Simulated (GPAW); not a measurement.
Crystal: TiRh3.

```
CELL_PARAMETERS angstrom
3.82200 0.00000 0.00000
0.00000 3.82200 0.00000
0.00000 0.00000 3.82200
ATOMIC_POSITIONS crystal
Rh 0.50000 0.50000 0.00000
Rh 0.50000 0.00000 0.50000
Rh 0.00000 0.50000 0.50000
Ti 0.00000 0.00000 0.00000
```

```yaml
Program: GPAW 26.7.0
Task: relaxation of cell and atoms
Functional: PBEsol
Dispersion: D3
Potentials_or_basis: PAW data sets generated in the run's folder for this functional
Cutoff: 600 eV
Basis: pw
k_mesh: 7 × 7 × 7
Occupations: fermi-dirac, width 0.05 eV
Spin: no spin polarisation
```

At the start: pressure -9.1 GPa; volume 13.96 Å³/atom.

**Question.** Where does the relaxation end?

**Answer.** Over 4 steps the energy falls by 14.4 meV/atom and the volume is 13.45 Å³/atom (-3.7 %); space group Pm-3m (No. 221, to 0.05 Å).

Step by step:
```
step  energy change (eV)  largest force (eV/Å)  pressure (GPa)  volume (Å³)
   1              0.0000                0.0000           -9.15        55.83
   2             -0.0236                0.0000           -7.20        55.36
   3             -0.0574                0.0000            0.43        53.70
   4             -0.0576                0.0000           -0.02        53.78
```

Final structure:
```xyz
4
Lattice="3.7747 0.0000 0.0000 0.0000 3.7747 0.0000 0.0000 0.0000 3.7747" Properties=species:S:1:pos:R:3 pbc="T T T"
Rh    1.8874    1.8874    0.0000
Rh    1.8874    0.0000    1.8874
Rh    0.0000    1.8874    1.8874
Ti    0.0000    0.0000    0.0000
```

Caveat: the real-space grid changes only in steps as the cell moves; pairwise dispersion overbinds metals, which lowers pressure and volume.

Cost: the PBEsol+D3 cell relaxation behind this (4 atoms in its input) took 2.4 min (wall time) on one thread of Intel Xeon Platinum 8488C (Sapphire Rapids). The host was shared, so the time is rough.
